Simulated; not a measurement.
Crystal: LuSe.

```
Lu Se
1.0
     0.00000    2.78800    2.78800
     2.78800    0.00000    2.78800
     2.78800    2.78800    0.00000
Lu Se
1 1
Direct
  0.00000 0.00000 0.00000
  0.50000 0.50000 0.50000
```

| Quantity | Value |
| --- | --- |
| Program | unnamed code |
| Task | relaxation of cell and atoms |
| Functional | PBEsol |
| Dispersion | D3(BJ)-ATM |
| Potentials or basis | built-in PAW |
| Cutoff | 420 eV (not typed: the program's choice for these potentials) |
| k mesh | 8 × 8 × 8 |
| Occupations | fermi-dirac, width 0.05 eV |
| Spin | no spin polarisation |

At the start: volume 21.67 Å³/atom.

Task: How do energy, volume and symmetry change on relaxing?

Result: It ends after 4 steps and the volume is 20.75 Å³/atom (-4.3 %); space group Fm-3m (No. 225, to 0.05 Å).

Step by step:
```tsv
step	energy change (eV)	largest force (eV/Å)	volume (Å³)
1	0.0000	0.0000	43.34
2	-0.0243	0.0000	41.65
3	-0.0246	0.0000	41.50
4	-0.0241	0.0000	41.50
```

Final structure:
```xyz
2
Lattice="0.0000 2.7478 2.7478 2.7478 0.0000 2.7478 2.7478 2.7478 0.0000" Properties=species:S:1:pos:R:3 pbc="T T T"
Lu    0.0000    0.0000    0.0000
Se    2.7478    2.7478    2.7478
```

Caveat: the plane-wave basis is chosen anew once the cell has moved, so the energies of steps on either side of that aren't comparable; pairwise dispersion overbinds metals, which lowers pressure and volume; the PAW data sets come from PBE, with cores solved anew for the run's functional, which leaves a small shift of forces and pressure.

Run time: the run behind this (2 atoms in its input) needed 7.9 s of wall time on 2 threads of Arm Neoverse V1, with a peak memory of 0.35 GiB. The command was `dft run input.yaml --threads 2 --pin off --max-ram 5632MiB --backend cpu --events-out ev --progress --plain --runs-dir out`. The host was shared, and the program was a development build.
